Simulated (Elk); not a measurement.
**LuHg with the speed of light scaled**

```xyz
2
Lattice="3.6070 0.0000 0.0000 0.0000 3.6070 0.0000 0.0000 0.0000 3.6070" Properties=species:S:1:pos:R:3 pbc="T T T"
Lu    1.8035    1.8035    1.8035
Hg    0.0000    0.0000    0.0000
```

The cell is entry 1523433 of the Crystallography Open Database, unrelaxed.

Computed with Elk 11.2.3 (with local patches); functional PBE, with spin–orbit coupling. Settings: a Γ-centred 9×9×9 k mesh, Fermi–Dirac smearing of 0.054 eV, R·Kmax = 7.5, lmax = 8, sphere radii Lu 2.80, Hg 2.80 bohr, no spin polarisation. Methods: all-electron APW+lo with Dirac cores.

Elk adds spin–orbit coupling in a second variation, which leaves splittings of heavy p states low (gaps of thallium halides came out 0.2 eV above those of Dirac's equation). Elk's basis wasn't converged run by run.

The speed of light is multiplied by the factor in the first column at a fixed cell: 100 is the non-relativistic limit, and factors under 1 make relativity stronger than in nature. Core levels are depths below the Fermi level (valence top where gapped).

```
c/c0  Hg 5s (eV)  Hg 4p splitting (eV)  sphere electrons − Z, Hg
 0.8       138.8                196.97                    -0.690
 0.9       124.4                     ?                    -0.766
   1       115.8                     ?                    -0.817
   5           ?                  3.21                    -0.998
 100        89.8                  0.01                    -1.004
```

Fill in "Hg 4p splitting (eV)" for the row "0.9".

138.65.

What belongs in the row "1", column "Hg 4p splitting (eV)"?

104.21.

Give the missing entry: row "5", column "Hg 5s (eV)".

90.6.

How does the Hg 4p splitting scale with c?

From c/c0 = 0.8 to 5 it falls from 196.97 to 3.21 eV, a power of c^-2.25. First-order theory gives c^−2; the excess comes from higher orders in (Z/c)², which pull the p1/2 state in.

Timing: 5 timed runs behind this (inputs of 2 atoms) took 77 to 92 s of wall time each (median 84 s), on one thread of Arm Neoverse V2. Launch command: `OMP_NUM_THREADS=1 elk`. The hosts were shared with other jobs.
